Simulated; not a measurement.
# The gap of GaN (F-43m): a ladder of methods and an error budget

The study climbs from cheap functionals to G0W0 on GaN (F-43m) and then asks what each convergence step is worth.

Main program and level: unnamed code; density functionals, hybrids, G0W0, plane waves, PAW.

**Experimental background.**

- Gap 3.23 eV: absorption onset (direct gap at Gamma) of unexcited film, from imaginary part of dielectric function; spectroscopic ellipsometry (steady-state reference of time-resolved measurement); 300 K; film on 3C-SiC/Si(001) (“Femtosecond pump-probe absorption edge spectroscopy of cubic GaN”, 2022, arxiv:2206.02223).

Report form: the programs' logs are mostly left out.

In doubt: masses and optical values from hybrid runs of this build are listed as unsure (step 14), which bears on the screening that GW takes from such a start.

### 1. The structure

It takes space group F-43m (No. 216, cubic). Conventional cell: a = 4.507 Å, b = 4.507 Å, c = 4.507 Å, α = 90.00°, β = 90.00°, γ = 90.00°. Nearest to Ga lie 4 N at 1.95 Å. N has 4 Ga at 1.95 Å nearest. Farther neighbours and most contacts between anions are not listed.

The cell and positions are those that the Materials Project relaxed with its own functionals (PBE, PBE+U or r2SCAN), kept fixed. This is not the form that GaN usually takes at ambient conditions.

### 2. PBE bands

The cheap functional maps the bands first; the places of the edges decide which points the dearer methods must see.

This step: DFT, PBE, plane waves, PAW; PAW set soft_1.

Input file input.yaml:

```yaml
crystal:
  lattice:
    - [0.0, 2.2535006075, 2.2535006075]
    - [2.2535006075, 0.0, 2.2535006075]
    - [2.2535006075, 2.2535006075, 0.0]
  atoms:
    - { symbol: Ga, position: [0.0, 0.0, 0.0] }
    - { symbol: "N", position: [0.75, 0.75, 0.75] }
kpoints:
  mp_grid: { grid: [8, 8, 8] }
  band_path:
    path:
      - [[0.0, 0.0, 0.0], [-0.5, -0.5, 0.0], [-0.375, -0.375, 0.25]]
      - [[-0.375, 0.0, 0.375], [0.0, 0.0, 0.0], [0.0, 0.0, 0.5], [-0.5, -0.25, 0.25], [-0.5, -0.5, 0.0]]
    npoints: 10
hamiltonian:
  xc: pbe
  pseudopotentials: { kind: paw, paw: { folder: soft_1 } }
scf:
  occupations: { method: fermi_dirac, width: 0.02 }
  n_extra_bands: 4
output:
  eigenvalues: true
  write_density: true
  write_potential: true
  elf: true
  volumetric_format: npy
```

Command:

```sh
dft run input.yaml --threads 3 --pin off --max-ram 92160MiB --backend cuda --events-out ev --progress --plain --runs-dir out --devices 1 --max-vram 13GiB
```

Wall time 12 s (1 × NVIDIA H100 80GB HBM3 (shared by 6 runs) with 3 threads of AMD EPYC 7R13 (Zen 3), shared host); peak memory 0.89 GiB; 4.1 s of CPU time.

This step gave:

```
filled bands         : 9
gap                  : 1.718 eV
valence top at       : Γ
conduction bottom at : Γ
least direct gap     : 1.718 eV
```

The gap is direct, at Γ.

The electronic bands at the labelled points (eV, zero at the top of the highest nominally filled band):

| point | band 6 | band 7 | band 8 | band 9 | band 10 | band 11 | band 12 | band 13 |
| --- | --- | --- | --- | --- | --- | --- | --- | --- |
| Γ | -13.17 | 0.00 | 0.00 | 0.00 | 1.72 | 10.32 | 10.32 | 10.32 |
| halfway | -12.97 | -3.43 | -1.49 | -1.49 | 4.57 | 7.40 | 11.60 | 12.00 |
| X | -11.47 | -6.12 | -2.70 | -2.70 | 3.35 | 6.67 | 11.70 | 13.96 |
| halfway | -11.40 | -6.03 | -3.34 | -2.56 | 3.94 | 7.12 | 11.57 | 13.60 |
| U | -11.31 | -5.86 | -4.25 | -2.17 | 5.00 | 7.86 | 11.07 | 12.84 |
| jump to K | -11.31 | -5.86 | -4.25 | -2.17 | 5.00 | 7.86 | 11.07 | 12.84 |
| halfway | -12.82 | -4.19 | -2.12 | -0.53 | 5.21 | 8.50 | 9.62 | 11.15 |
| Γ | -13.17 | 0.00 | 0.00 | 0.00 | 1.72 | 10.32 | 10.32 | 10.32 |
| halfway | -13.11 | -3.85 | -0.52 | -0.52 | 4.06 | 8.78 | 10.77 | 10.77 |
| L | -11.90 | -7.03 | -0.97 | -0.97 | 4.64 | 8.72 | 10.37 | 10.37 |
| halfway | -11.59 | -6.41 | -3.00 | -1.77 | 6.63 | 7.01 | 10.09 | 11.70 |
| W | -11.19 | -5.69 | -3.69 | -3.63 | 6.22 | 8.39 | 10.27 | 11.11 |
| halfway | -11.33 | -5.94 | -3.21 | -3.18 | 4.58 | 7.47 | 11.46 | 12.27 |
| X | -11.47 | -6.12 | -2.70 | -2.70 | 3.35 | 6.67 | 11.70 | 13.96 |

ELF in the ac plane of a cell with a along [110], b along [-110] and c along [001] of the cube at fractional y = 0.000, with atoms of Ga and N within 0.2 Å of it. It is the smooth field of the valence electrons, not physical close to the nuclei.

Ten even steps from '_' (0.02) to '@' (0.79), each cell a mean:
```
__..::::::::::..____..::::::::::..__
..::::..____..::....::::..____..::..
::....______....::::....______....::
..______________....______________..
________....______________....______
____..--==--::________..--==--::____
__..==##@@%%**::____..==##@@%%**::__
__--##@@%%@@%%++..__--##@@%%@@%%++..
..==@@%%--++@@##::..==@@%%--++@@##::
::--%%@@++##@@++::::--%%@@++##@@++::
__::++@@@@@@##--..__::++@@@@@@##--..
____::++##**--..______::++##**--..__
```
Columns run along a (6.4 Å), rows up along c (4.5 Å), edges of the conventional cell, whose origin can differ from the input's. Atoms in or near the plane, at fractional coordinates: Ga at (0.50, 0.00), Ga at (0.00, 0.00), N at (0.75, 0.25), N at (0.25, 0.25).

Valence density in the ac plane of a cell with a along [110], b along [-110] and c along [001] of the cube at fractional y = 0.000, with atoms of Ga and N within 0.2 Å of it. It is the smooth field of the valence electrons, not physical close to the nuclei.

Ten steps, logarithmic in the rise over the least value, from '0' (0 e/Å³) to '9' (34 e/Å³), each cell a mean:
```
852000137852000137
421000013421000013
100000001100000001
000000000000000000
000000000000000000
000000000000000000
000122100000122100
001343210001343210
012454310012454310
212454321212454321
642233225642233225
962111148962111148
```
Columns run along a (6.4 Å), rows up along c (4.5 Å), edges of the conventional cell, whose origin can differ from the input's. Atoms in or near the plane, at fractional coordinates: Ga at (0.50, 0.00), Ga at (0.00, 0.00), N at (0.75, 0.25), N at (0.25, 0.25).

### 3. LDA

A second semilocal functional shows how much of the gap hangs on that choice alone.

This step: DFT, LDA, plane waves, PAW; PAW set soft_1.

Input file input.yaml:

```yaml
crystal:
  lattice:
    - [0.0, 2.2535006075, 2.2535006075]
    - [2.2535006075, 0.0, 2.2535006075]
    - [2.2535006075, 2.2535006075, 0.0]
  atoms:
    - { symbol: Ga, position: [0.0, 0.0, 0.0] }
    - { symbol: "N", position: [0.75, 0.75, 0.75] }
kpoints:
  mp_grid: { grid: [8, 8, 8] }
  band_path:
    path:
      - [0.0, 0.0, 0.0]
      - [-0.5, -0.5, 0.0]
      - [-0.375, -0.375, 0.25]
      - [-0.375, 0.0, 0.375]
      - [0.0, 0.0, 0.5]
      - [-0.5, -0.25, 0.25]
    npoints: 1
hamiltonian:
  xc: lda
  pseudopotentials: { kind: paw, paw: { folder: soft_1 }, xc_functional: pbe }
scf:
  occupations: { method: fixed }
  n_extra_bands: 4
output:
  eigenvalues: true
```

Run time: 4.1 s. Hardware: 1 × NVIDIA H100 80GB HBM3 (shared by 6 runs) with 3 threads; peak memory 0.85 GiB; 2.6 s of CPU time.

This step gave:

| Item | Value |
| --- | --- |
| gap | 1.736 eV |
| valence top at | Γ |
| conduction bottom at | Γ |
| least direct gap | 1.736 eV |

The gap stands +0.02 eV against PBE.

### 4. PBE+SOC

The many-body steps leave out spin-orbit coupling, so its effect is taken from a two-component run, with twice the bands.

This step: DFT, PBE with spin-orbit coupling, plane waves, PAW; PAW set soft_1.

input.yaml: that of step 3 with these lines changed.

```diff
@@ -20,7 +20,10 @@
 hamiltonian:
-  xc: lda
-  pseudopotentials: { kind: paw, paw: { folder: soft_1 }, xc_functional: pbe }
+  xc: pbe
+  pseudopotentials: { kind: paw_fr, paw: { folder: soft_1 } }
 scf:
   occupations: { method: fixed }
-  n_extra_bands: 4
+  n_extra_bands: 8
+magnetization:
+  noncollinear: true
+  spin_orbit: true
 output:
```

Run time: 8.1 s. Hardware: 1 × NVIDIA H100 80GB HBM3 (shared by 6 runs) with 3 threads; peak memory 0.88 GiB; 7.5 s of CPU time.

This step gave:

| Property | Result |
| --- | --- |
| gap | 1.715 eV |
| valence top at | Γ |
| conduction bottom at | Γ |
| least direct gap | 1.715 eV |

The gap is that of PBE.

### 5. r2SCAN

The meta-GGA depends on the orbitals through the kinetic-energy density, which usually opens the gap somewhat.

This step: DFT, r2SCAN, plane waves, PAW; PAW set soft_1.

input.yaml: that of step 4 with these lines changed.

```diff
@@ -20,10 +20,7 @@
 hamiltonian:
-  xc: pbe
-  pseudopotentials: { kind: paw_fr, paw: { folder: soft_1 } }
+  xc: r2scan
+  pseudopotentials: { kind: paw, paw: { folder: soft_1 } }
 scf:
   occupations: { method: fixed }
-  n_extra_bands: 8
-magnetization:
-  noncollinear: true
-  spin_orbit: true
+  n_extra_bands: 4
 output:
```

Elapsed: 9.4 s, on 1 × NVIDIA H100 80GB HBM3 (shared by 6 runs) with 3 threads; peak memory 0.89 GiB; 2.9 s of CPU time.

This step gave:

- gap: 2.129 eV
- valence top at: Γ
- conduction bottom at: Γ
- least direct gap: 2.129 eV

The gap stands +0.41 eV against PBE.

### 6. HSE06

HSE06 mixes in a quarter of exact exchange at short range. Exchange couples all pairs of k points, which makes a full band path dear, so levels are read on the mesh and at chosen points.

This step: DFT, HSE06, plane waves, PAW; PAW set soft_1.

input.yaml: that of step 5 with these lines changed.

```diff
@@ -9,3 +9,3 @@
 kpoints:
-  mp_grid: { grid: [8, 8, 8] }
+  mp_grid: { grid: [6, 6, 6] }
   band_path:
@@ -20,3 +20,3 @@
 hamiltonian:
-  xc: r2scan
+  xc: hse06
   pseudopotentials: { kind: paw, paw: { folder: soft_1 } }
```

The job ended after 19 s (1 × NVIDIA H100 80GB HBM3 (shared by 6 runs) with 3 threads; peak memory 1.1 GiB; 14 s of CPU time).

Numbers from this step:

| Property | Result |
| --- | --- |
| gap | 2.961 eV |
| valence top at | Γ |
| conduction bottom at | Γ |
| least direct gap | 2.961 eV |

The gap stands +1.24 eV against PBE.

### 7. PBE0

PBE0 differs from HSE06 by long-range exchange, so the pair shows what that tail is worth.

This step: DFT, PBE0, plane waves, PAW; PAW set soft_1.

input.yaml: that of step 6 with these lines changed.

```diff
@@ -20,3 +20,3 @@
 hamiltonian:
-  xc: hse06
+  xc: pbe0
   pseudopotentials: { kind: paw, paw: { folder: soft_1 } }
@@ -27 +27,5 @@
   eigenvalues: true
+  write_density: true
+  write_potential: true
+  elf: true
+  volumetric_format: npy
```

Wall time 13 s (1 × NVIDIA H100 80GB HBM3 (shared by 6 runs) with 3 threads); peak memory 1.1 GiB; 11 s of CPU time.

Numbers from this step:

| Property | Result |
| --- | --- |
| gap | 3.654 eV |
| valence top at | Γ |
| conduction bottom at | Γ |
| least direct gap | 3.654 eV |

The gap stands +1.94 eV against PBE.

### 8. DDH-PBE0

Here the share of exact exchange is set once to one over ε∞ of the semilocal ground state, the screening that GW applies at long range.

This step: DFT, dielectric-dependent PBE0 (fraction 1/eps_inf of PBE), plane waves, PAW; PAW set soft_1.

input.yaml: that of step 7 with these lines changed.

```diff
@@ -8,2 +8,3 @@
     - { symbol: "N", position: [0.75, 0.75, 0.75] }
+  host: atoms
 kpoints:
@@ -20,3 +21,6 @@
 hamiltonian:
-  xc: pbe0
+  xc:
+    exchange: pbe
+    correlation: pbe
+    exx: { coeff: inverse_dielectric }
   pseudopotentials: { kind: paw, paw: { folder: soft_1 } }
```

It took 23 s on 1 × NVIDIA H100 80GB HBM3 (shared by 6 runs) with 3 threads; peak memory 1.1 GiB; 24 s of CPU time.

This step gave:

```yaml
gap: 2.998 eV
valence_top_at: Γ
conduction_bottom_at: Γ
least_direct_gap: 2.998 eV
exact_exchange_fraction: 0.1679
```

The gap stands +1.28 eV against PBE; the share of exchange is 0.168, one over an ε∞ of 6.0.

### 9. Dielectric tensor

The response to a uniform field gives ε∞, a yardstick for the screening that GW builds on its mesh.

This step: dielectric response by perturbation theory, PBE, plane waves, PAW; PAW set soft_1.

Input file input.yaml:

```yaml
crystal:
  lattice:
    - [0.0, 2.2535006075, 2.2535006075]
    - [2.2535006075, 0.0, 2.2535006075]
    - [2.2535006075, 2.2535006075, 0.0]
  atoms:
    - { symbol: Ga, position: [0.0, 0.0, 0.0] }
    - { symbol: "N", position: [0.75, 0.75, 0.75] }
kpoints:
  mp_grid: { grid: [8, 8, 8] }
hamiltonian:
  xc: pbe
  pseudopotentials: { kind: paw, paw: { folder: soft_1 } }
scf:
  occupations: { method: fixed }
dielectric: {}
```

Elapsed: 18 s, on 1 × NVIDIA H100 80GB HBM3 (shared by 6 runs) with 3 threads; peak memory 1 GiB.

Numbers from this step:

```yaml
stated_error_of_eps_infinity: 0.02
```

One over ε∞ averages 0.17, under the quarter of exact exchange in PBE0, which by this rule of thumb may open the gap too far.

High-frequency dielectric tensor:

```
5.96 0.00 0.00
0.00 5.96 0.00
0.00 0.00 5.96
```

### 10. G0W0, 6×6×6 mesh, 24 empty bands, screening to 60 eV, PAW set soft_1 files

G0W0 replaces the xc potential by the self-energy, built once from these orbitals. Only a window of levels is corrected, while the sums run over the empty bands that the input names. This step takes PAW set soft_1 files.

This step: G0W0 on PBE, plane waves, PAW; PAW set soft_1.

input.yaml, the sections that differ from step 9:

```yaml
kpoints:
  mp_grid: { grid: [6, 6, 6] }
gw:
  n_empty_bands: 24
  ecut_chi: 60
  qp_bands: [v2, c2]
  qp_kpoints: band_edges
  screening: { model: contour_deformation }
# crystal, hamiltonian, scf: as in step 9
# dielectric: removed
```

The job ended after 13 s (1 × NVIDIA H100 80GB HBM3 (shared by 6 runs) with 3 threads; peak memory 0.98 GiB).

This step gave:

| Item | Value |
| --- | --- |
| bands summed | 33 |
| RPA ε∞ on this mesh (eigenvalues) | 6.732, 6.732, 6.732 |
| plane waves in the screening matrix | 27 |
| G0W0 gap on the mesh | 2.646 eV |
| k of the valence top | 0, 0, 0 |
| k of the conduction bottom | 0, 0, 0 |
| starting gap on the mesh | 1.717 eV |
| least direct G0W0 gap on the computed points | 2.646 eV |

The gap on the mesh goes from 1.72 eV to 2.65 eV, a correction of +0.93 eV. Between the two edge states, bare exchange in place of the xc potential would open the gap by 7.87 eV, and correlation takes back 6.94 eV.

### 11. G0W0, 6×6×6 mesh, 68 empty bands, screening to 120 eV, PAW set soft_1 files

Bands and screening cutoff are moved together, since each hides the error of the other.

input.yaml: that of step 10 with these lines changed.

```diff
@@ -16,4 +16,4 @@
 gw:
-  n_empty_bands: 24
-  ecut_chi: 60
+  n_empty_bands: 68
+  ecut_chi: 120
   qp_bands: [v2, c2]
```

Run time: 10 s. Hardware: 1 × NVIDIA H100 80GB HBM3 (shared by 6 runs) with 3 threads; peak memory 0.98 GiB; 9.4 s of CPU time.

This step gave:

| Quantity | Value |
| --- | --- |
| bands summed | 77 |
| RPA ε∞ on this mesh (eigenvalues) | 6.641, 6.641, 6.641 |
| plane waves in the screening matrix | 65 |
| G0W0 gap on the mesh | 2.793 eV |
| k of the valence top | 0, 0, 0 |
| k of the conduction bottom | 0, 0, 0 |
| starting gap on the mesh | 1.717 eV |
| least direct G0W0 gap on the computed points | 2.793 eV |

Against the run with 6×6×6 mesh, 24 empty bands, screening to 60 eV, PAW set soft_1 files, the gap moves by +0.15 eV.

### 12. G0W0, 6×6×6 mesh, 146 empty bands, screening to 200 eV, PAW set soft_1 files

input.yaml: that of step 11 with these lines changed.

```diff
@@ -16,4 +16,4 @@
 gw:
-  n_empty_bands: 68
-  ecut_chi: 120
+  n_empty_bands: 146
+  ecut_chi: 200.0
   qp_bands: [v2, c2]
```

The job ended after 16 s (1 × NVIDIA H100 80GB HBM3 (shared by 6 runs) with 3 threads; peak memory 1.1 GiB).

This step gave:

- bands summed: 155
- RPA ε∞ on this mesh (eigenvalues): 6.601, 6.601, 6.601
- plane waves in the screening matrix: 169
- q-points in the mesh: 216
- G0W0 gap on the mesh: 2.831 eV
- k of the valence top: 0, 0, 0
- k of the conduction bottom: 0, 0, 0
- starting gap on the mesh: 1.717 eV
- Z at the valence top: 0.7619
- Z at the conduction bottom: 0.7964
- least direct G0W0 gap on the computed points: 2.831 eV

Against the run with 6×6×6 mesh, 68 empty bands, screening to 120 eV, PAW set soft_1 files, the gap moves by +0.04 eV.

Limits: finite bands, cutoff and mesh; no spin-orbit coupling. v1 is the top filled band, c1 the lowest empty one. Levels before and after the correction, in eV, zero at the valence-band top of each column:

|  | conduction bottom | valence top |
| --- | --- | --- |
| Kohn-Sham | 1.72 | 0.00 |
| G0W0 | 2.83 | 0.00 |

|  | level | occupation | energy (eV) |
| --- | --- | --- | --- |
| Kohn-Sham | Γ v2-v1 | 2 | 0.000 |
| Kohn-Sham | Γ c1 | 0 | 1.717 |
| Kohn-Sham | Γ c2 | 0 | 10.314 |
| G0W0 | Γ v2-v1 | 2 | 0.000 |
| G0W0 | Γ c1 | 0 | 2.831 |
| G0W0 | Γ c2 | 0 | 11.611 |

The parts of the quasiparticle energy at the two band edges (eV; QP = start + Σx + Σc − Vxc):

| run | edge | start | Σx | Σc | Vxc | Z | QP |
| --- | --- | --- | --- | --- | --- | --- | --- |
| 33 bands | valence top | 9.64 | -23.90 | 3.52 | -20.27 | 0.77 | 9.53 |
| 33 bands | conduction bottom | 11.36 | -11.48 | -3.42 | -15.71 | 0.80 | 12.18 |
| 77 bands | valence top | 9.64 | -23.90 | 3.14 | -20.27 | 0.76 | 9.15 |
| 77 bands | conduction bottom | 11.36 | -11.48 | -3.65 | -15.71 | 0.80 | 11.94 |
| 155 bands | valence top | 9.64 | -23.90 | 2.89 | -20.27 | 0.76 | 8.91 |
| 155 bands | conduction bottom | 11.36 | -11.48 | -3.86 | -15.71 | 0.80 | 11.74 |

### 13. G0W0@PBE, 4×4×4 mesh, 68 empty bands, screening to 120 eV, PAW set soft_1 files

Only the mesh changes. It samples the long-range screening, which converges on its own terms. Bands and cutoff differ from the step before, so it is read against an earlier run that matches them.

input.yaml: that of step 12 with these lines changed.

```diff
@@ -9,3 +9,3 @@
 kpoints:
-  mp_grid: { grid: [6, 6, 6] }
+  mp_grid: { grid: [4, 4, 4] }
 hamiltonian:
@@ -16,4 +16,4 @@
 gw:
-  n_empty_bands: 146
-  ecut_chi: 200.0
+  n_empty_bands: 68
+  ecut_chi: 120
   qp_bands: [v2, c2]
```

The job ended after 8.9 s (1 × NVIDIA H100 80GB HBM3 (shared by 6 runs) with 3 threads; peak memory 0.98 GiB).

Numbers from this step:

| Item | Value |
| --- | --- |
| bands summed | 77 |
| RPA ε∞ on this mesh (eigenvalues) | 9.830, 9.830, 9.830 |
| plane waves in the screening matrix | 65 |
| G0W0 gap on the mesh | 2.673 eV |
| k of the valence top | 0, 0, 0 |
| k of the conduction bottom | 0, 0, 0 |
| starting gap on the mesh | 1.699 eV |
| least direct G0W0 gap on the computed points | 2.673 eV |

Against the run with 6×6×6 mesh, 68 empty bands, screening to 120 eV, PAW set soft_1 files, the gap moves by −0.12 eV.

### 14. G0W0@HSE06, 6×6×6 mesh, 68 empty bands, screening to 120 eV, PAW set soft_1 files

The same correction from a different start measures what one shot leaves open.

This step: G0W0 on HSE06, plane waves, PAW; PAW set soft_1.

input.yaml: that of step 13 with these lines changed.

```diff
@@ -9,5 +9,5 @@
 kpoints:
-  mp_grid: { grid: [4, 4, 4] }
+  mp_grid: { grid: [6, 6, 6] }
 hamiltonian:
-  xc: pbe
+  xc: hse06
   pseudopotentials: { kind: paw, paw: { folder: soft_1 } }
```

It took 26 s on 1 × NVIDIA H100 80GB HBM3 (shared by 6 runs) with 3 threads; peak memory 1.2 GiB.

This step gave:

| Item | Value |
| --- | --- |
| bands summed | 77 |
| RPA ε∞ on this mesh (eigenvalues) | 4.725, 4.725, 4.725 |
| plane waves in the screening matrix | 65 |
| G0W0 gap on the mesh | 3.407 eV |
| k of the valence top | 0, 0, 0 |
| k of the conduction bottom | 0, 0, 0 |
| starting gap on the mesh | 2.961 eV |
| least direct G0W0 gap on the computed points | 3.407 eV |

Against the run with 6×6×6 mesh, 68 empty bands, screening to 120 eV, PAW set soft_1 files on PBE, the gap moves by +0.61 eV, while the start moved by +1.24 eV.

(Continued in part 2 of 2.)

[Paths, hosts, dates, memory and timing lines, banners, echoed tables and standing remarks are left out of the program output.]

[Logs are printed without paths, hosts, clocks, repeated set-up lines and the standing remarks that a program may print on its own settings, such as how far it seeks lower states.]

[Runs of the session that timed out or met a known fault of the program may be left out.]

[Cells called generated may have been cut or substituted from an entry of the Crystallography Open Database or the Materials Project.]

[Hosts, paths, dates, database ids (printed as entryN), source tags and the programs' standing remarks are cut or masked in the printed files.]
